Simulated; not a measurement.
# MnCuO2 (C2/m): which electronic and magnetic state is lowest

Which start takes MnCuO2 (C2/m) lowest in energy?

A COD entry behind a cell of this session may itself be a prediction, so a difference from it is no test against experiment.

Program: an electronic-structure code. Level of theory: DFT PBEsol, scalar-relativistic, plane waves, PAW. These are calculated values, not measurements.

1 further run of the same task is left out (it didn't finish).

### Step 1. Starting point

The structure is monoclinic, space group C2/m (No. 12). Conventional cell: a = 5.576 Å, b = 2.878 Å, c = 5.837 Å, α = 90.00°, β = 103.66°, γ = 90.00°. Mn (site symmetry 2/m) is surrounded by 4 O at 1.93 Å. Cu (site symmetry 2/m) is surrounded by 2 O at 1.82 Å. O (site symmetry m) has 1 Cu at 1.82 Å and 2 Mn at 1.93 Å as nearest neighbours.

Structure file:

```cif
data_structure
_symmetry_space_group_name_H-M 'P 1'
_symmetry_Int_Tables_number 1
_cell_length_a 3.1376
_cell_length_b 3.1376
_cell_length_c 5.8374
_cell_angle_alpha 102.114
_cell_angle_beta 102.114
_cell_angle_gamma 54.593
_cell_volume 45.51
loop_
_atom_site_label
_atom_site_type_symbol
_atom_site_fract_x
_atom_site_fract_y
_atom_site_fract_z
_atom_site_occupancy
Mn1 Mn 0.00000 0.00000 0.00000 1
Cu1 Cu 0.50000 0.50000 0.50000 1
O1 O 0.40516 0.40516 0.17994 1
O2 O 0.59484 0.59484 0.82006 1
```

Origin of the cell: volume kept, shape and atoms relaxed. An earlier run on this cell at PBEsol gave -0.79 GPa at 11.378 Å³/atom (14×14×6 mesh), no gap, moments in the atoms' spheres Mn 3.18; O 0.07 μB.

### Step 2. No spin polarisation

Input file input.yaml:

```yaml
crystal:
  lattice:
    - [2.788049033, -1.4388786423, 0.0294265496]
    - [2.788049033, 1.4388786423, 0.0294265496]
    - [-1.4383605334, 0.0, 5.6574645501]
  atoms:
    - { symbol: Mn, position: [0.0, 0.0, 0.0] }
    - { symbol: Cu, position: [0.5, 0.5, 0.5] }
    - { symbol: O, position: [0.4051564351, 0.4051564351, 0.1799350629] }
    - { symbol: O, position: [0.5948435649, 0.5948435649, 0.8200649371] }
basis:
  ecutwfc: 420
  ecutrho_ratio: 4
kpoints:
  mp_grid: { grid: [14, 14, 6] }
hamiltonian:
  xc: pbesol
scf:
  occupations: { method: gaussian, width: 0.05 }
output:
  forces: true
  stress: true
  eigenvalues: true
```

Launch:

```console
$ dft run input.yaml --threads 4 --pin off --max-ram 9216MiB --backend cpu --events-out ev --progress --plain --runs-dir out
```

Log (excerpt; [...] marks lines left out):

```text
Warning: RAYON_NUM_THREADS=4 ignored (pool sized by the plan → 4); use --threads N
[...]
Pseudopotentials: kind: paw
Pseudopotential: Mn, paw, valence charge 15, recommended cutoff 420 eV (normal), Mn.paw
Pseudopotential: Cu, paw, valence charge 19, recommended cutoff 420 eV (normal), Cu.paw
Pseudopotential: O, paw, valence charge 6, recommended cutoff 420 eV (normal), O.paw
Functional definition: PBEsol
[...]
Crystal: 4 atoms, lattice volume = 45.513 Å³
Basis set: ecut = 420 eV, 891 PW (Γ), exchange–correlation on 48×48×80 points (8 copies of the dense FFT grid, shifted against one another)
Bands: 28, of which v1, the nominal top of the filled ones, is band 23 counted from 1 (22 counted from 0)
Symmetry: 4 space group operations
Space group: C2/m (ITA 12), of the structure as read, at distance tolerance 3.6e-5 Å
k-points: 324 of 1176
[...]
SCF iter   1: F=—  HF=-11577.490473 eV  |F-HF|=—  |Δ(HF+E_count)|=         —  Δρ=2.30e-2  dr2=1.28e-1  ethr=1.77e-3  ⟨swp⟩=4.9  Hψ=31514  notcnv=0
[...]
SCF iter  12: F=-11577.455814 eV  HF=-11577.455814 eV  |F-HF|=2.62e-8  |Δ(HF+E_count)|=   6.02e-8  Δρ=1.45e-5  dr2=4.37e-8  ethr=2.17e-10  ⟨swp⟩=4.1  Hψ=31971  notcnv=0
[...]
SCF converged after 12 iterations
Free energy (F): -11577.455814 eV
[...]
E sigma→0 (E₀):  -11577.450197 eV
Entropy (-TS):   -0.011235 eV (-2.809 meV/atom)
Fermi energy:    11.074044 eV
[...]
--- Forces (eV/Å), atoms counted from 1 ---
  atom   1  Mn     0.00000000     0.00000000     0.00000000
  atom   2  Cu     0.00000000    -0.00000000    -0.00000000
  atom   3  O     -0.54962256    -0.00000000    -0.69301381
  atom   4  O      0.54962256     0.00000000     0.69301381
[...]
--- Stress (GPa, compression-positive) ---
      -21.198272       0.000000      -5.109002
        0.000000     -15.915293      -0.000000
       -5.109014      -0.000000      -6.174495
  P = ⅓ Tr σ = -14.4294 GPa (-144.294 kbar)
--- Band table (eV; the first three rows and the last of 324) ---
  k-point 0: bands = ["-101.0391", "-68.3046", "-58.7995", "-58.4626", "-58.4614", "-37.2912", "-37.2334", "-36.9743", "-9.3118", "-7.9188", "2.6875", "5.1971", "5.2608", "6.7397", "6.8963", "7.8568", "7.8570", "8.4452", "8.7830", "8.7937", "8.9015", "10.1894", "10.5393", "10.8523", [...]
[...]
```

Wall time 6.7 s (4 threads of Intel Xeon Platinum 8259CL at 2.50GHz (Skylake/Cascade Lake), shared host); peak memory 0.67 GiB.

In short: volume 11.378 Å³/atom, pressure -14.43 GPa, no gap.

### Step 3. Ferrimagnetic in the cell, signs +-

input.yaml, as its differences from that of step 2:

```diff
@@ -6,4 +6,4 @@
   atoms:
-    - { symbol: Mn, position: [0.0, 0.0, 0.0] }
-    - { symbol: Cu, position: [0.5, 0.5, 0.5] }
+    - { symbol: Mn, position: [0.0, 0.0, 0.0], spin: 5.0 }
+    - { symbol: Cu, position: [0.5, 0.5, 0.5], spin: -1.0 }
     - { symbol: O, position: [0.4051564351, 0.4051564351, 0.1799350629] }
@@ -23 +23,8 @@
   eigenvalues: true
+  populations: true
+  write_density: true
+  write_potential: true
+  elf: true
+  volumetric_format: npy
+magnetization:
+  spin_polarized: true
```

Launch:

```console
$ dft run input.yaml --threads 4 --pin off --max-ram 9216MiB --backend cpu --events-out ev --progress --plain --runs-dir out
```

Log:

```text
Warning: RAYON_NUM_THREADS=4 ignored (pool sized by the plan → 4); use --threads N
Engine: dft, x86_64-unknown-linux-gnu
Pseudopotentials: kind: paw
Pseudopotential: Mn, paw, valence charge 15, recommended cutoff 420 eV (normal), Mn.paw
Pseudopotential: Cu, paw, valence charge 19, recommended cutoff 420 eV (normal), Cu.paw
Pseudopotential: O, paw, valence charge 6, recommended cutoff 420 eV (normal), O.paw
Functional definition: PBEsol
  exchange = pbesol_x
  correlation = pbesol_c
Crystal: 4 atoms, lattice volume = 45.513 Å³
Basis set: ecut = 420 eV, 891 PW (Γ), exchange–correlation on 48×48×80 points (8 copies of the dense FFT grid, shifted against one another)
Bands: 32, of which v1, the nominal top of the filled ones, is band 23 counted from 1 (22 counted from 0)
Symmetry: 4 space group operations
Space group: C2/m (ITA 12), of the structure as read, at distance tolerance 3.6e-5 Å
Magnetic group: BNS 12.58 (UNI 65), of the structure as read, at distance tolerance 3.6e-5 Å
k-points: 324 of 1176
Non-local potential: Mn, projectors of the file, l = 0: 3, l = 1: 2, l = 2: 3, l = 3: 1
Non-local potential: Cu, projectors of the file, l = 0: 3, l = 1: 2, l = 2: 3, l = 3: 1
Non-local potential: O, projectors of the file, l = 0: 2, l = 1: 2, l = 2: 1
PAW form: soft (Blöchl's): semilocal exchange-correlation on the pseudo side does not see the compensation charge
PAW frozen core: Mn, regenerated for the run's functional, and the local potential with it (the file was generated under x = pbe(κ = 0.804, μ = 0.2195149727645171), c = pbe(β = 0.06672455060314922))
PAW frozen core: Cu, regenerated for the run's functional, and the local potential with it (the file was generated under x = pbe(κ = 0.804, μ = 0.2195149727645171), c = pbe(β = 0.06672455060314922))
PAW frozen core: O, regenerated for the run's functional, and the local potential with it (the file was generated under x = pbe(κ = 0.804, μ = 0.2195149727645171), c = pbe(β = 0.06672455060314922))
PAW one-centre angular grid: Mn, 590 points (default); XC on 64 Gauss nodes
PAW one-centre angular grid: Cu, 590 points (default); XC on 64 Gauss nodes
PAW one-centre angular grid: O, 110 points (default); XC on 64 Gauss nodes
Initial density: superposition of atomic densities (chi_scale 0.1, normalization cell, long waves kept (reshape's long-wave potential 0.20 eV rms))
Starting moments: Σ|m| = 6 μB on 2 of 4 sites
Initial wavefunctions: pseudopotential atomic-orbital guess
Functional: x = pbesol(κ = 0.804, μ = 0.12345679012345678), c = pbesol(β = 0.046)
SCF iter   1: F=—  HF=-11578.548998 eV  |F-HF|=—  |Δ(HF+E_count)|=         —  Δρ=8.48e-2 (↑4.55e-2 ↓8.48e-2)  dr2=3.50e0  dr2_m=8.32e-1  M=3.953 μB ∫|m|=4.202 μB  β_m=0.30  ethr=3.10e-3  ⟨swp⟩=5.2  Hψ=73588  notcnv=0  defer=260
Mixer restart at iter 1: flushing history
preconditioner: auto → Kerker (q_TF=auto, 2.733 Å⁻¹)  [metal: Δε(μ)=0.005 eV  Ē_g=12.102 eV  σ=0.050 eV  W_gap=0.06  n_scr=16 (ndim 8)  ℏωp=30.1 eV  f_vac=0.000  D(μ)=0.58/eV (n_scr^D=2)]
spin=Collinear: Kerker preconditioning applied to the charge; magnetization (m = ρ↑ − ρ↓) channel mixes plain (no charge-response kernel on spin).
SCF iter   2: F=—  HF=-11578.673611 eV  |F-HF|=—  |Δ(HF+E_count)|=   1.25e-1  Δρ=5.21e-2 (↑3.42e-2 ↓5.21e-2)  dr2=8.82e-1  dr2_m=5.26e-1  M=3.981 μB ∫|m|=4.148 μB  β_m=0.50  ethr=3.10e-3  ⟨swp⟩=2.7  Hψ=33459  notcnv=0  defer=2267
SCF iter   3: F=—  HF=-11578.841339 eV  |F-HF|=—  |Δ(HF+E_count)|=   1.68e-1  Δρ=2.25e-2 (↑1.90e-2 ↓2.25e-2)  dr2=4.12e-1  dr2_m=6.49e-2  M=3.989 μB ∫|m|=4.037 μB  β_m=0.57  ethr=1.92e-3  ⟨swp⟩=2.1  Hψ=29235  notcnv=0  defer=2271
SCF iter   4: F=—  HF=-11578.884973 eV  |F-HF|=—  |Δ(HF+E_count)|=   4.36e-2  Δρ=1.71e-2 (↑1.22e-2 ↓1.71e-2)  dr2=2.07e-1  dr2_m=5.99e-3  M=3.997 μB ∫|m|=4.026 μB  β_m=0.46  ethr=8.96e-4  ⟨swp⟩=2.4  Hψ=36624  notcnv=0  defer=2264
SCF iter   5: F=—  HF=-11578.829498 eV  |F-HF|=—  |Δ(HF+E_count)|=   5.55e-2  Δρ=4.56e-3 (↑4.56e-3 ↓3.25e-3)  dr2=1.42e-2  dr2_m=2.83e-3  M=3.996 μB ∫|m|=4.023 μB  β_m=0.71  ethr=4.50e-4  ⟨swp⟩=2.1  Hψ=30746  notcnv=0  defer=2260
SCF iter   6: F=—  HF=-11578.836298 eV  |F-HF|=—  |Δ(HF+E_count)|=   6.80e-3  Δρ=2.38e-3 (↑1.36e-3 ↓2.38e-3)  dr2=4.55e-3  dr2_m=1.57e-4  M=3.998 μB ∫|m|=4.026 μB  β_m=0.83  ethr=3.09e-5  ⟨swp⟩=2.6  Hψ=37179  notcnv=0  defer=2261
SCF iter   7: F=—  HF=-11578.836347 eV  |F-HF|=—  |Δ(HF+E_count)|=   4.96e-5  Δρ=4.95e-4 (↑4.95e-4 ↓3.81e-4)  dr2=2.39e-4  dr2_m=1.13e-5  M=3.997 μB ∫|m|=4.026 μB  β_m=0.85  ethr=9.90e-6  ⟨swp⟩=2.1  Hψ=25103  notcnv=0  defer=2261
SCF iter   8: F=—  HF=-11578.836437 eV  |F-HF|=—  |Δ(HF+E_count)|=   8.95e-5  Δρ=3.60e-4 (↑3.60e-4 ↓2.19e-4)  dr2=9.72e-5  dr2_m=4.29e-6  M=3.997 μB ∫|m|=4.026 μB  β_m=0.92  ethr=5.19e-7  ⟨swp⟩=2.1  Hψ=31564  notcnv=0  defer=2261
SCF iter   9: F=—  HF=-11578.836390 eV  |F-HF|=—  |Δ(HF+E_count)|=   4.66e-5  Δρ=1.02e-4 (↑6.73e-5 ↓1.02e-4)  dr2=8.71e-6  dr2_m=4.36e-7  M=3.997 μB ∫|m|=4.026 μB  β_m=0.96  ethr=2.11e-7  ⟨swp⟩=2.4  Hψ=30543  notcnv=0  defer=2261
SCF iter  10: F=—  HF=-11578.836391 eV  |F-HF|=—  |Δ(HF+E_count)|=   5.59e-7  Δρ=4.42e-5 (↑4.42e-5 ↓2.48e-5)  dr2=1.65e-6  dr2_m=4.90e-8  M=3.997 μB ∫|m|=4.026 μB  β_m=0.98  ethr=1.89e-8  ⟨swp⟩=2.0  Hψ=25015  notcnv=0  defer=2261
SCF iter  11: F=—  HF=-11578.836391 eV  |F-HF|=—  |Δ(HF+E_count)|=   2.19e-7  Δρ=2.87e-5 (↑2.87e-5 ↓1.65e-5)  dr2=7.08e-7  dr2_m=1.95e-8  M=3.997 μB ∫|m|=4.026 μB  β_m=0.81  ethr=3.59e-9  ⟨swp⟩=1.6  Hψ=25324  notcnv=0  defer=2261
SCF iter  12: F=—  HF=-11578.836391 eV  |F-HF|=—  |Δ(HF+E_count)|=   1.11e-7  Δρ=4.08e-6 (↑2.52e-6 ↓4.08e-6)  dr2=2.34e-8  dr2_m=1.70e-9  M=3.997 μB ∫|m|=4.026 μB  β_m=0.84  ethr=1.54e-9  ⟨swp⟩=2.5  Hψ=30032  notcnv=0  defer=2261
SCF iter  13: F=-11578.836391 eV  HF=-11578.836391 eV  |F-HF|=1.47e-8  |Δ(HF+E_count)|=   1.61e-9  Δρ=2.83e-6 (↑2.83e-6 ↓2.66e-6)  dr2=1.70e-8  dr2_m=1.28e-10  M=3.997 μB ∫|m|=4.026 μB  ethr=5.10e-11  ⟨swp⟩=10.1  Hψ=129564  notcnv=0
SCF 1 converged in 13 iterations: F = -11578.836391 eV  dr2 = 1.70e-8
SCF converged after 13 iterations
Magnetization: 3.9973 μB (24.9986 up, 21.0014 down)
Absolute magnetization: 4.0384 μB (∫|ρ↑−ρ↓|, with the PAW one-centre terms)
Spin contamination: 0.0449 ħ² per cell (⟨S²⟩ above its minimum at these occupations)
Per-site moments (μB) at R_I (Å): [(3.1835914402677745, 0.7951450681517074), (0.016098071464531016, 0.7497718180917019), (0.07384585059124034, 0.7497718180917019), (0.07384585059124026, 0.7497718180917019)]
Free energy (F): -11578.836391 eV
Harris-Foulkes:  -11578.836391 eV  (|F-HF|=1.47e-8)
Internal energy: -11578.836156 eV  (E = F + TS)
E sigma→0 (E₀):  -11578.836273 eV
Entropy (-TS):   -0.000235 eV (-0.059 meV/atom)
Fermi energy:    11.584633 eV
--- Per-component energies (eV) ---
  E_band       = -749.583933
  E_kinetic    = 946.831500
  E_local      = -7597.234687  (includes V_loc(G=0)·N_el)
  E_nonlocal   = 739.532776
  E_hartree    = 3213.081515
  E_xc         = -343.905487
  E_vxc        = -442.612190  (∫ρ·V_xc dr)
  E_paw        = -3204.494633  (= ΣΔE_a)
  E_vpaw       = -822.274713  (= ΣTr[D̂ρ^β])
  E_aug_tail   = 0.005025  (compensation charges beyond the density's cutoff)
  E_ewald      = -5333.098593
  E_core_change = 0.446428  (= ΣΔE_core)
  E_smearing   = -0.000235  (= −TS)
  E_closure    = -0.000000  (closes the sum)
  Σ components = -11578.836391   (vs F -11578.836391, Δ=0.00e0)
--- Forces (eV/Å), atoms counted from 1 ---
  atom   1  Mn     0.00000000    -0.00000000     0.00000000
  atom   2  Cu    -0.00000000    -0.00000000     0.00000000
  atom   3  O      0.00416839     0.00000000    -0.00291084
  atom   4  O     -0.00416839    -0.00000000     0.00291084
  max |Σ_I F_I| component: 8.67e-19 eV/Å
--- Stress (GPa, compression-positive) ---
       -0.739753       0.000000       0.055578
        0.000000      -0.844910       0.000000
        0.055575       0.000000      -0.797056
  P = ⅓ Tr σ = -0.7939 GPa (-7.939 kbar)
--- Band table (eV; the first three rows and the last of 648) ---
  k-point 0 ↑: bands = ["-100.7316", "-70.4988", "-58.4821", "-58.1783", "-58.1471", "-39.4324", "-39.3878", "-39.1606", "-9.2090", "-7.7453", "2.5767", "4.7523", "4.8123", "6.9278", "7.0734", "8.0173", "8.0499", "8.1555", "8.4137", "8.7384", "8.8846", "9.0428", "9.0431", "9.1002", "11.6401", "12.9290", "13.0261", "16.8621", "18.8064", "23.2938", "25.2823", "26.5538"]
  k-point 1 ↑: bands = ["-100.7316", "-70.4988", "-58.4821", "-58.1783", "-58.1471", "-39.4324", "-39.3878", "-39.1606", "-9.1734", "-7.8001", "2.7645", "4.7764", "4.8377", "6.4759", "7.1006", "7.7763", "7.7917", "8.2272", "8.4285", "8.7486", "9.0711", "9.1263", "9.2363", "9.3218", "11.5609", "12.8591", "13.2376", "16.7134", "18.7027", "23.3457", "25.2866", "26.3655"]
  k-point 2 ↑: bands = ["-100.7316", "-70.4988", "-58.4822", "-58.1783", "-58.1471", "-39.4324", "-39.3878", "-39.1606", "-9.0931", "-7.9180", "3.2507", "4.8278", "4.8932", "5.6323", "7.1367", "7.4565", "7.4807", "8.2765", "8.4392", "8.7377", "9.0673", "9.2971", "9.6967", "9.7152", "11.3588", "12.7052", "13.8374", "16.1463", "18.6577", "23.4108", "25.2689", "26.0840"]
  k-point 323 ↓: bands = ["-100.7152", "-66.4781", "-58.4538", "-58.1784", "-58.1320", "-35.6987", "-35.6637", "-34.8801", "-7.9996", "-7.8377", "4.0608", "4.2538", "5.8519", "6.0096", "6.3457", "6.9217", "8.1674", "9.4352", "9.4541", "9.7078", "10.2908", "11.6446", "12.8024", "13.0063", "13.7024", "14.0823", "14.4575", "16.4982", "21.5386", "21.6543", "22.7702", "24.9498"]
--- Löwdin populations: 4 sites ---
  site symbol       q [e]    m [muB]
     0     Mn     13.7061     3.6834
     1     Cu     18.4099     0.0451
     2      O      6.8447     0.1190
     3      O      6.8447     0.1190
  spilling = 0.004231 (of n_electrons = 46.000000)
```

Wall time 22 s (4 threads of Intel Xeon Platinum 8259CL at 2.50GHz (Skylake/Cascade Lake), shared host); peak memory 0.98 GiB.

In short: volume 11.378 Å³/atom, pressure -0.79 GPa, metallic, moments in the atoms' spheres Mn 3.18; O 0.07 μB.

Spin moments on the atoms, as numbers (put along z; the direction is arbitrary without spin–orbit coupling):

```
atom  x (μB)  y (μB)  z (μB)
 Mn1    0.00    0.00    3.18
  O3    0.00    0.00    0.07
  O4    0.00    0.00    0.07
```

Axes a, b and c in the maps are those of this run's conventional cell (a, b, c = 5.576, 2.878, 5.837 Å).

Density in a lattice plane of the grid's cell (edges 5.58 and 5.84 Å, at 0.000 of the third edge), which holds Mn and Cu and O.

Values in e/Å³, 12 rows by 12 columns:
```
 8.23  1.82  0.21  0.09  0.09  0.19  0.67  2.19  1.87  0.51  0.55  4.54
 0.36  0.20  0.10  0.05  0.07  0.32  2.37  7.21  4.62  0.63  0.22  0.34
 0.10  0.09  0.06  0.04  0.07  0.35  2.02  4.29  1.75  0.26  0.09  0.08
 0.08  0.07  0.05  0.04  0.08  0.27  0.75  0.82  0.35  0.10  0.05  0.06
 0.11  0.10  0.07  0.07  0.20  1.82 10.71  4.89  0.49  0.10  0.07  0.09
 0.15  0.12  0.08  0.10  0.58 12.33 70.06 12.33  0.58  0.10  0.08  0.12
 0.11  0.09  0.07  0.10  0.49  4.89 10.71  1.82  0.20  0.07  0.07  0.10
 0.08  0.06  0.05  0.10  0.35  0.82  0.75  0.27  0.08  0.04  0.05  0.07
 0.10  0.08  0.09  0.26  1.75  4.29  2.02  0.35  0.07  0.04  0.06  0.09
 0.36  0.34  0.22  0.63  4.62  7.21  2.37  0.32  0.07  0.05  0.10  0.20
 8.23  4.54  0.55  0.51  1.87  2.19  0.67  0.19  0.09  0.09  0.21  1.82
28.41  9.27  0.58  0.20  0.28  0.29  0.26  0.29  0.28  0.20  0.58  9.27
```
Columns run along the first of these edges and rows up along the second, over one cell in 12 and 12 even steps from the bottom left corner. Atoms in the plane (fractional): Mn at (0.00, 0.00), Cu at (0.50, 0.50), O at (0.41, 0.18), O at (0.59, 0.82).

ELF in the same plane.

Ten even steps from '0' (0.02) to '9' (0.93):
```
8752000000135777521368
6420000001478888731246
2100000013786468841122
0000000015785368841000
0000000014788788630000
0000000013578875310000
0000000011112211100000
1100000111122111100001
1111111112576321111111
1111111124898421111111
1111111123675211111111
1100001111221111000001
0000001112211110000000
0000013578875310000000
0000036887887410000000
0000148863587510000000
2221148864687310000001
6642137888874100000024
8863125777531000000257
9963112332101233211369
```
Columns run along the first of these edges and rows up along the second, over one cell in 22 and 20 even steps from the bottom left corner. Atoms in the plane (fractional): Mn at (0.00, 0.00), Cu at (0.50, 0.50), O at (0.41, 0.18), O at (0.59, 0.82).

Both are smooth fields of the valence electrons: close to the nuclei they are not physical.

Spin density (up less down) in a lattice plane of the grid's cell (edges 5.58 and 5.84 Å, at 0.000 of the third edge), which holds Mn and Cu and O.

Ten even steps from ' ' (-0.02 e/Å³) to '@' (7.82 e/Å³):
```
++--..                                  ::++
..                                      ....
                                            
                                            
                                            
                                            
                                            
                                            
                                            
                                            
                                            
                                            
                                            
                                            
                                            
                                            
                                            
......                                      
++++::                                  ..--
@@##::                                  ::##
```
Columns run along the first of these edges and rows up along the second, over one cell in 22 and 20 even steps from the bottom left corner. Atoms in the plane (fractional): Mn at (0.00, 0.00), Cu at (0.50, 0.50), O at (0.41, 0.18), O at (0.59, 0.82).

The highest ELF values outside the cores: 0.85 in the shell around O, 0.7 Å from O.

(Continued in part 2 of 2.)
